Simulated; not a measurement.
TiNb:

```
CELL_PARAMETERS angstrom
1.64100 -2.31805 0.00000
1.64100 2.31805 0.00000
0.00000 0.00000 4.64595
ATOMIC_POSITIONS crystal
Nb 0.00000 0.00000 0.00000
Ti 0.50000 0.50000 0.50000
```

The cell comes from a database or a generator and needn't be the stable form of this composition.

Base run:

```yaml
Program: an electronic-structure code
Functional: PBEsol
Potentials_or_basis: all-electron LAPW, scalar-relativistic
Cutoff: 227 eV (chosen from the basis error)
Basis_error_allowed: 0.001 eV/atom
k_mesh: 10 × 10 × 6
Occupations: fermi-dirac, width 0.05 eV
Spin: no spin polarisation
```

Its results: pressure -5.8 GPa.

The run is repeated on the same cell with these changes: functional from PBEsol to LDA. What comes out?

Pressure -10.0 GPa.

LDA binds more tightly than PBEsol, so the same cell stands under less pressure.

Of two timed runs behind this (inputs of 2 atoms), the shorter took 23 s of wall time and the longer 25 s, on one thread of Intel Xeon Platinum 8488C (Sapphire Rapids). The hosts were shared, so the times are rough. The program was a development build.
